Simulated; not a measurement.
What is wrong with this input? (Al3Cu)

The input below was meant for crystalline Al3Cu, with r2SCAN, plane waves and PAW.

```yaml
crystal:
  lattice:
    - [2.7784054294, 0.0, 0.0]
    - [0.0, 2.7784054294, 0.0]
    - [0.0, 0.0, 7.51340341]
  atoms:
    - { symbol: Al, position: [0.0, 0.0, 0.5] }
    - { symbol: Al, position: [0.5, 0.5, 0.22611551] }
    - { symbol: Al, position: [0.5, 0.5, 0.77388449] }
    - { symbol: Cu, position: [0.0, 0.0, 0.0] }
basis:
  ecutwfc: 500
kpoints:
  mp_grid: { grid: [16, 16, 6] }
hamiltonian:
  xc: r2scan
  hubbard: { sites: [{ species: Fe, l: d, u_eff: 4.0 }] }
scf:
  occupations: { method: gaussian, width: 0.1 }
output:
  forces: true
  stress: true
  eigenvalues: true
```

Command:

```bash
dft run input.yaml --threads 1 --pin off --max-ram 2560MiB --backend cpu --events-out ev --progress --plain --runs-dir out
```

Output, shortened:

```text
Error: inconsistent input (hamiltonian.hubbard.sites[].species, crystal.atoms): hamiltonian.hubbard: Fe is not a species of this cell
```

Task: What is the cause?
A. Starting moments without spin polarisation
B. Cartesian positions typed as fractional ones
C. One k-point for a metal
D. A Hubbard U on a species that isn't in the cell
E. An atom left out of the cell, with fixed occupations

Result: D. The entry names no atom of the cell. The cure is the entry removed.

Fix:

```diff
 hamiltonian:
-  hubbard: { sites: [{ species: Fe, l: d, u_eff: 4.0 }] }
```

The mended run converges, with a largest force of 0.154 eV/Å, no gap.

Time of the mended run: 21 s on 1 thread of Intel(R) Xeon(R) 6975P-C (Granite Rapids) (shared host), peak memory 0.63 GiB.